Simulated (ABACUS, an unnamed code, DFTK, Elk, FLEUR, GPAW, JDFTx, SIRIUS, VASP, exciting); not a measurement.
# HfN: programs and potentials compared

```
Hf N
1.0
     0.00000    2.25600    2.25600
     2.25600    0.00000    2.25600
     2.25600    2.25600    0.00000
Hf N
1 1
Cartesian
  0.0000 0.0000 0.0000
  2.2560 2.2560 2.2560
```

Alike in all runs: task equation of state; functional PBEsol; k mesh 10 × 10 × 10; occupations fermi-dirac, width 0.05 eV; no spin polarisation; no spin-orbit coupling.

```csv
program and potentials,plane-wave cutoff (eV),notes,equilibrium volume (Å³/atom),bulk modulus (GPa)
"ABACUS, PseudoDojo NC SR 0.4.1 PBEsol standard, plane waves",1143,-,11.37,286.9
"JDFTx, PseudoDojo-SR-PBEsol-0.4.1-standard with smoothed tails",1143,-,11.37,286.8
"DFTK, PseudoDojo SR PBEsol 0.4.1 standard (PBEsol)",1143,-,11.37,286.8
"Elk, all-electron APW+lo, large basis",-,-,11.40,283.4
"FLEUR, all-electron, FLAPW",-,-,11.41,283.8
"VASP, PBE PAW files Hf_pv, N, 520 eV",520,potentials made for PBE,11.32,291.4
"exciting, all-electron LAPW+lo, shipped species files, valence relativity iora*",-,-,11.41,283.2
"GPAW, PAW data sets generated for this functional",800,-,11.44,290.0
"SIRIUS, all-electron FP-LAPW, apw+lo standard",-,-,11.41,284.4
"SIRIUS, PseudoDojo 0.4.1 PBEsol standard (scalar relativistic)",1152,-,11.37,286.9
"unnamed code, all-electron LAPW, scalar-relativistic",-,-,11.41,283.8
```

The equilibrium volume spans 11.32 (VASP, PBE PAW files Hf_pv, N, 520 eV) to 11.44 Å³/atom (GPAW, PAW data sets generated for this functional), with all-electron results at 11.40 to 11.41. The bulk modulus spans 283.2 (exciting, all-electron LAPW+lo, shipped species files, valence relativity iora*) to 291.4 GPa (VASP, PBE PAW files Hf_pv, N, 520 eV), with all-electron results at 283.2 to 284.4.

The functional is the same throughout but for its coding, so the spread measures potentials, basis and numerics; runs on potential files found faulty are left out.

Time and hardware: PBEsol equation of state in the unnamed code, 91 s on one thread. The hosts were shared with other jobs. The unnamed code was a development build.
